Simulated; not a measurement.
# HfC: what the functional changes

Aim: hold the geometry of HfC and change the functional (LDA, PBEsol, r²SCAN), with LAPW and PAW, to see how pressure and electronic structure move. Some runs scale the volume too.

Program: an electronic-structure code. Level of theory: DFT, scalar-relativistic, functionals as named in each step. These are calculated values, not measurements.

**What is known from experiment.**

Hafnium carbide has the rock-salt structure ($Fm\bar{3}m$), with carbon in the octahedral holes of a face-centred cubic hafnium lattice and strong Hf–C bonds of mixed covalent, ionic and metallic character. The phase tolerates many carbon vacancies and its properties shift with carbon content, so the compiled values below are not fine tests of a calculation on stoichiometric HfC.

Reference works give the cubic cell edge as $4.638$ Å [7] and $4.64$ Å [9]; a third prints $4.641$ under the unit kX [8], though the number fits ångströms. At room temperature, zero-point motion and thermal expansion together enlarge the cell by roughly 0.1–0.2% over a static lattice, which is more than these values differ among themselves. The compiled X-ray density is $12.67$ g/cm³ [12], and a handbook gives $12.7$ g/cm³ [11]. An older handbook figure of $12.2$ g/cm³ [10] is too low for the ideal crystal with this cell.

The stiffness of the Hf–C network shows in the elastic modulus, measured by nanoindentation on a hot-pressed polycrystal at room temperature as $428 \pm 32$ GPa [1]. Compiled moduli are $433$ GPa [3] and $464$ GPa [2], the latter for hard-coating material, with a Poisson ratio of $0.18$ [2]. The first lies within the measured uncertainty and the second just above it.

Compiled mean linear expansion coefficients are $6.59 \times 10^{-6}$ K⁻¹ over 0–1200 °C [13] and $6.6 \times 10^{-6}$ K⁻¹ over 20–1500 °C [14]. An older value of $5.60 \times 10^{-6}$ K⁻¹ over 20–1000 °C [9] is low beside later measurements.

For the enthalpy of formation from the elements, compilations give $-230.1$ kJ/mol [4], $-251.04$ kJ/mol at 298 K [6] and $-60.1$ kcal/mol at 298.15 K [5]. The last two nearly coincide once converted, but both may be too negative.

In X-ray photoemission from an oxygen-deficient hafnium oxide film annealed in vacuum, a C 1s component at $282$ eV is attributed to Hf–C bonds, supported by new Hf 4f doublets [15]. It belongs to a carbide surface layer, not to bulk HfC.

Sources

[1] "High-entropy high-hardness metal carbides discovered by entropy descriptors" (2018, arXiv:1811.07730)
[2] a printed reference work, on hard coating materials and their mechanical thermal properties
[3] a printed reference work, on properties of hard compounds for cemented carbide tools
[4] a printed reference work, on thermochemical data of elements and inorganic compounds
[5] a printed reference work, on standard thermochemical properties of inorganic compounds
[6] a printed reference work, on heats of formation of ceramic compounds
[7] a printed reference work, on crystal data of ultrahigh-temperature ceramics and nitrides
[8] a printed reference work, on carbide, nitride and boride phases in superalloys
[9] a printed reference work, on properties of boride, silicide and carbide ceramics
[10] a printed reference work, on composition and properties of non-oxide ceramics
[11] a printed reference work, on thermal and electrical properties of inorganic compounds
[12] a printed reference work, on densities of metal borides and carbides
[13] a printed reference work, on physical properties of refractory transition metal compounds
[14] a printed reference work, on ultra-high temperature boride and carbide ceramics properties
[15] "Hafnium carbide formation in oxygen deficient hafnium oxide thin films" (2016, arXiv:1606.08227)

This is context; the session makes no direct comparison.

### Step 1. The starting structure

The structure is cubic, space group Fm-3m (No. 225). The conventional cell has a = 4.650 Å, b = 4.650 Å, c = 4.650 Å, α = 90.00°, β = 90.00°, γ = 90.00°. Around Hf (site symmetry m-3m) lie 6 C at 2.33 Å. Around C (site symmetry m-3m) lie 6 Hf at 2.33 Å.

Coordinates:

```
CELL_PARAMETERS angstrom
0.00000 2.32500 2.32500
2.32500 0.00000 2.32500
2.32500 2.32500 0.00000
ATOMIC_POSITIONS crystal
Hf 0.50000 0.50000 0.50000
C 0.00000 0.00000 0.00000
```

Atoms are numbered in the order of the input: Hf1, C2.

### Step 2. LDA, LAPW

Input file input.yaml:

```yaml
crystal:
  lattice:
    - [0.0, 2.325, 2.325]
    - [2.325, 0.0, 2.325]
    - [2.325, 2.325, 0.0]
  atoms:
    - { symbol: Hf, position: [0.5, 0.5, 0.5] }
    - { symbol: C, position: [0.0, 0.0, 0.0] }
kpoints:
  mp_grid: { grid: [12, 12, 12] }
  band_path:
    path:
      - [0.0, 0.0, 0.0]
      - [0.5, 0.0, 0.5]
      - [0.625, 0.25, 0.625]
      - [0.375, 0.375, 0.75]
      - [0.0, 0.0, 0.0]
      - [0.5, 0.5, 0.5]
      - [0.5, 0.25, 0.75]
      - [0.5, 0.0, 0.5]
    npoints: 5
scf:
  occupations: { method: fermi_dirac, width: 0.05 }
hamiltonian:
  xc: lda
  pseudopotentials: { kind: all_electron, lapw: { basis_error: 0.00025 } }
output:
  forces: true
  stress: true
  eigenvalues: true
```

Output, shortened:

```text
LAPW: plane waves up to 9.636 Å⁻¹, error target 2.5e-4 eV per atom; small_component_spin mean_spin; C in spheres of 0.963 Å, 6 of its electrons in bands, Dirac shells []; Hf in spheres of 1.362 Å, 42 of its electrons in bands, Dirac shells []
[...]
Pseudopotentials: kind: all_electron
Pseudopotential: Hf, LAPW, valence charge 42, Koelling and Harmon's equation, gaussian nucleus
Pseudopotential: C, LAPW, valence charge 6, Koelling and Harmon's equation, gaussian nucleus
Functional definition: SPW92
[...]
Crystal: 2 atoms, lattice volume = 25.136 Å³
Basis set: ecut = 353.7728739192246 eV, 339 PW (Γ), exchange–correlation at level 2
Bands: 29, of which v1, the nominal top of the filled ones, is band 24 counted from 1 (23 counted from 0)
Symmetry: 48 space group operations
Space group: Fm-3m (ITA 225), of the structure as read, at distance tolerance 2.9e-5 Å
k-points: 72 of 1728
[...]
SCF iter   1: F=—  HF=-411038.877686 eV  |F-HF|=—  |Δ(HF+E_count)|=         —  Δρ=1.29e-1  dr2=5.91e0  ethr=1.23e-2  ⟨swp⟩=2.0  Hψ=12481  notcnv=0
[...]
the basis was enlarged: its passes take 379.8 KiB over the memory plan, 1 of 1 planned eigensolver slots
[...]
SCF iter   8: F=-411036.852950 eV  HF=-411036.852950 eV  |F-HF|=4.07e-9  |Δ(HF+E_count)|=   1.76e-7  Δρ=4.34e-6  dr2=2.65e-9  ethr=9.60e-11  ⟨swp⟩=3.0  Hψ=6585  notcnv=0
[...]
NSCF: frozen V_eff on 36 k-points
SCF converged after 8 iterations
Free energy (F): -411036.852950 eV
[...]
E sigma→0 (E₀):  -411036.851745 eV
Entropy (-TS):   -0.002411 eV (-1.206 meV/atom)
Fermi energy:    20.166660 eV
[...]
--- Forces (eV/Å), atoms counted from 1 ---
  atom   1  Hf    -0.00000000     0.00000000    -0.00000000
  atom   2  C      0.00000000    -0.00000000    -0.00000000
[...]
--- Stress (GPa, compression-positive) ---
      -11.776801      -0.000000       0.000000
       -0.000000     -11.776801      -0.000000
        0.000000      -0.000000     -11.776801
  P = ⅓ Tr σ = -11.7768 GPa (-117.768 kbar)
--- Band table (eV; the first three rows and the last of 72) ---
[...]
```

It took 23 s on 1 thread, shared host.

Result: pressure -11.78 GPa; no gap.

### Step 3. LDA, PAW

Changes to input.yaml since step 2:

```diff
@@ -25,3 +25,3 @@
   xc: lda
-  pseudopotentials: { kind: all_electron, lapw: { basis_error: 0.00025 } }
+  pseudopotentials: { kind: paw }
 output:
@@ -30 +30,2 @@
   eigenvalues: true
+  efg: { contact_densities: true }
```

Output, shortened:

```text
Hf: output.efg is read without spin–orbit coupling, which moves field gradients at and beside such atoms by some per cent and up to a factor of two; PAW files take it under magnetization.noncollinear and magnetization.spin_orbit
[...]
Pseudopotentials: kind: paw
Pseudopotential: Hf, paw, valence charge 26, recommended cutoff 420 eV (normal)
Pseudopotential: C, paw, valence charge 4, recommended cutoff 420 eV (normal)
[... 1 set-up line as earlier in the session ...]
[...]
Crystal: 2 atoms, lattice volume = 25.136 Å³
Basis set: ecut = 420 eV, 531 PW (Γ)
Bands: 19, of which v1, the nominal top of the filled ones, is band 15 counted from 1 (14 counted from 0)
[... 2 set-up lines as earlier in the session ...]
k-points: 72 of 1728
[...]
  atom   1  Hf     0.00000000     0.00000000     0.00000000
  atom   2  C     -0.00000000     0.00000000     0.00000000
[...]
--- Stress (GPa, compression-positive) ---
      -11.855129       0.000000       0.000000
       -0.000000     -11.855129       0.000000
        0.000000      -0.000000     -11.855129
  P = ⅓ Tr σ = -11.8551 GPa (-118.551 kbar)
--- PAW observables at the nuclei: V_zz in 10²¹ V/m², potentials from the cell's mean, atoms counted from 1 ---
  atom   1  Hf V_zz =    -0.000000   η = 0.0000   by run symmetry: forbidden
            electrostatic potential = -14184.822448 V   contact ρ = 7500164.668548 e/Å³
  atom   2  C  V_zz =    -0.000000   η = 0.0000   by run symmetry: forbidden
            electrostatic potential = -427.386730 V   contact ρ = 852.691710 e/Å³
--- Band table (eV; the first three rows and the last of 72) ---
  k-point 0: bands = ["-41.3212", "-9.7793", "-9.7793", "-9.7793", "7.5926", "8.6590", "8.6692", "8.6692", "8.6692", "8.7494", "8.7494", "8.7494", "20.8475", "20.8475", "20.8475", "21.0541", "21.0541", "21.0541", "23.0727"]
[...]
```

It took 4.6 s on 1 thread, shared host.

In short: pressure -11.86 GPa; no gap.

### Step 4. PBEsol, LAPW

Changes to input.yaml since step 3:

```diff
@@ -24,4 +24,4 @@
 hamiltonian:
-  xc: lda
-  pseudopotentials: { kind: paw }
+  xc: pbesol
+  pseudopotentials: { kind: all_electron, lapw: { basis_error: 0.00025 } }
 output:
@@ -30,2 +30 @@
   eigenvalues: true
-  efg: { contact_densities: true }
```

Output, shortened:

```text
LAPW: plane waves up to 9.630 Å⁻¹, error target 2.5e-4 eV per atom; small_component_spin mean_spin; C in spheres of 0.962 Å, 6 of its electrons in bands, Dirac shells []; Hf in spheres of 1.363 Å, 42 of its electrons in bands, Dirac shells []
[...]
[... 3 set-up lines as earlier in the session ...]
Functional definition: PBEsol
[...]
Crystal: 2 atoms, lattice volume = 25.136 Å³
Basis set: ecut = 353.34987445597426 eV, 339 PW (Γ), exchange–correlation at level 2
Bands: 29, of which v1, the nominal top of the filled ones, is band 24 counted from 1 (23 counted from 0)
[... 2 set-up lines as earlier in the session ...]
k-points: 72 of 1728
[...]
the basis was enlarged: its passes take 671.2 KiB over the memory plan, 1 of 1 planned eigensolver slots
[...]
SCF iter   8: F=-411161.525959 eV  HF=-411161.525959 eV  |F-HF|=5.82e-11  |Δ(HF+E_count)|=   2.97e-7  Δρ=1.02e-6  dr2=1.18e-10  ethr=1.65e-10  ⟨swp⟩=3.0  Hψ=6578  notcnv=0
[...]
NSCF: frozen V_eff on 36 k-points
SCF converged after 8 iterations
Free energy (F): -411161.525959 eV
[...]
E sigma→0 (E₀):  -411161.524786 eV
Entropy (-TS):   -0.002346 eV (-1.173 meV/atom)
Fermi energy:    20.356207 eV
[...]
--- Forces (eV/Å), atoms counted from 1 ---
  atom   1  Hf    -0.00000000     0.00000000     0.00000000
  atom   2  C      0.00000000    -0.00000000     0.00000000
[...]
--- Stress (GPa, compression-positive) ---
       -6.468875      -0.000000       0.000000
       -0.000000      -6.468875       0.000000
        0.000000       0.000000      -6.468875
  P = ⅓ Tr σ = -6.4689 GPa (-64.689 kbar)
--- Band table (eV; the first three rows and the last of 72) ---
[...]
```

Wall time 23 s (1 thread, shared host).

In short: pressure -6.47 GPa; no gap.

### Step 5. PBEsol, PAW

Changes to input.yaml since step 4:

```diff
@@ -25,3 +25,3 @@
   xc: pbesol
-  pseudopotentials: { kind: all_electron, lapw: { basis_error: 0.00025 } }
+  pseudopotentials: { kind: paw }
 output:
@@ -30 +30,2 @@
   eigenvalues: true
+  efg: { contact_densities: true }
```

Output, shortened:

```text
Hf: output.efg is read without spin–orbit coupling, which moves field gradients at and beside such atoms by some per cent and up to a factor of two; PAW files take it under magnetization.noncollinear and magnetization.spin_orbit
[...]
[... 4 set-up lines as earlier in the session ...]
[...]
Crystal: 2 atoms, lattice volume = 25.136 Å³
Basis set: ecut = 420 eV, 531 PW (Γ), exchange–correlation on 48×48×48 points (8 copies of the dense FFT grid, shifted against one another)
Bands: 19, of which v1, the nominal top of the filled ones, is band 15 counted from 1 (14 counted from 0)
[... 2 set-up lines as earlier in the session ...]
k-points: 72 of 1728
[...]
  atom   1  Hf     0.00000000    -0.00000000    -0.00000000
  atom   2  C     -0.00000000     0.00000000    -0.00000000
[...]
--- Stress (GPa, compression-positive) ---
       -6.511322       0.000000       0.000000
        0.000000      -6.511322       0.000000
        0.000000       0.000000      -6.511322
  P = ⅓ Tr σ = -6.5113 GPa (-65.113 kbar)
--- PAW observables at the nuclei: V_zz in 10²¹ V/m², potentials from the cell's mean, atoms counted from 1 ---
  atom   1  Hf V_zz =    -0.000000   η = 0.0000   by run symmetry: forbidden
            electrostatic potential = -14184.624534 V   contact ρ = 7519033.078046 e/Å³
  atom   2  C  V_zz =    -0.000000   η = 0.0000   by run symmetry: forbidden
            electrostatic potential = -427.142212 V   contact ρ = 862.015818 e/Å³
--- Band table (eV; the first three rows and the last of 72) ---
  k-point 0: bands = ["-41.0949", "-9.5536", "-9.5536", "-9.5536", "7.6697", "8.9313", "8.9402", "8.9402", "8.9402", "9.0218", "9.0218", "9.0218", "21.0470", "21.0470", "21.0470", "21.2900", "21.2900", "21.2900", "23.3072"]
[...]
```

Run time: 4.2 s. Hardware: 1 thread, shared host.

Result: pressure -6.51 GPa; no gap.

(Part 1 of 2 ends here.)
